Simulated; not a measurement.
A series in volume per atom on Li

Results calculated with an electronic-structure code, not measured. Periodic Kohn-Sham DFT of a crystal at fixed atoms; pressure and stress are positive in compression; the energy is the free energy less that of spherical unpolarised free atoms; site moments are those in the method's own spheres, positive along +z.

Cell of the first row (space group R-3m, No. 166):
```
cell vectors (Å)
   1.5188     0.8769     7.4334
  -1.5188     0.8769     7.4334
   0.0000    -1.7538     7.4334
atoms (fractions of the cell vectors)
Li  0.00000  0.00000  0.00000
Li  0.22200  0.22200  0.22200
Li  0.77800  0.77800  0.77800
```

Settings of every row: method all-electron LAPW; functional PBE; relativity scalar; k mesh 12x12x12; filling fermi-dirac; smearing width 0.05 eV; basis error target 1 meV/atom; nucleus gaussian.

Atom start moment: 0 on all atoms.

| row | volume per atom (Å³) | energy less free atoms (eV/atom) | pressure (GPa) |
| --- | --- | --- | --- |
| 1 | 19.801 | -1.905 | 0.304 |
| 2 | 20.222 | -1.9053 | 0.002 |
| 3 | 20.643 | -1.905 | -0.273 |
| 4 | 20.854 | -1.9045 | -0.401 |
| 5 | 21.065 | -1.9039 | -0.525 |
| 6 | 21.275 | -1.9031 | -0.642 |
| 7 | 21.486 | ? | ? |
| 8 | 21.907 | -1.8999 | -0.966 |
| 9 | 22.329 | -1.8971 | -1.159 |

Question: what energy less free atoms and pressure should row 7 give?

Worked fit of energy less free atoms. Take u = (V_r/V)^(2/3) − 1 with V_r = 20.959 Å³ an atom, which is twice the finite (Eulerian) strain; such expansions in the strain, on which the Birch-Murnaghan equation of state is built, carry the rest volume and the bulk modulus. The shown rows have u = 0.03862, 0.02415, 0.01018, 0.00335, -0.00336, -0.00993, -0.02906, -0.04133. Least squares give energy less free atoms = −1.90422 − 0.0933 × u + 1.907 × u² eV/atom; a straight line predicts inner rows, each left out in turn, worse (root mean square 0.001 against 3.7e-05 eV/atom). The rows lie off it by 0.0000, 0.0001, 0.0000, 0.0000, 0.0000, 0.0000, 0.0000, 0.0000. Its lowest point lies at u = 0.0245, or V = 20.21 Å³ an atom, and the curvature there gives the bulk modulus at fixed shape and fractions, B = (4/9)(1 + u)² E″(u)/V = 14.1 GPa. Letting shape and atoms relax would as a rule lower it, by much in layered, chain or molecular crystals. The withheld row has u = -0.01642, so the fit gives −1.90422 − 0.0933 × (-0.01642) + 1.907 × (-0.01642)² = -1.9022 eV/atom.

The calculation gave -1.9022 eV/atom. The fit meets it to the printed digit.

Worked fit of pressure. Take u = (V_r/V)^(2/3) − 1 with V_r = 20.959 Å³ an atom, which is twice the finite (Eulerian) strain; such expansions in the strain, on which the Birch-Murnaghan equation of state is built, carry the rest volume and the bulk modulus. The shown rows have u = 0.03862, 0.02415, 0.01018, 0.00335, -0.00336, -0.00993, -0.02906, -0.04133. Least squares give pressure = −0.4636 + 18.393 × u + 38.04 × u² GPa; a straight line predicts inner rows, each left out in turn, worse (root mean square 0.02 against 0.00066 GPa). The rows lie off it by 0.001, -0.001, -0.001, 0.001, 0.000, 0.000, 0.000, 0.000. The pressure vanishes at u = 0.0240, or V = 20.23 Å³ an atom, and there the bulk modulus at fixed shape and fractions is B = −V dP/dV = (2/3)(1 + u) dP/du = 13.8 GPa. Letting shape and atoms relax would as a rule lower it, by much in layered, chain or molecular crystals. The withheld row has u = -0.01642, so the fit gives −0.4636 + 18.393 × (-0.01642) + 38.04 × (-0.01642)² = -0.755 GPa.

The calculation gave -0.755 GPa. The fit meets it to the printed digit.

Time and hardware: 9 timed runs behind this (inputs of 3 atoms) needed 3.8 to 7.1 s of wall time each (median 6.6 s), on one thread of various Arm Neoverse and Intel Xeon processors. Launch command: `dft run input.yaml --threads 1 --pin off --max-ram 6144MiB --backend cpu --events-out ev --progress --plain --runs-dir out`. The hosts were shared, and the program was a development build.
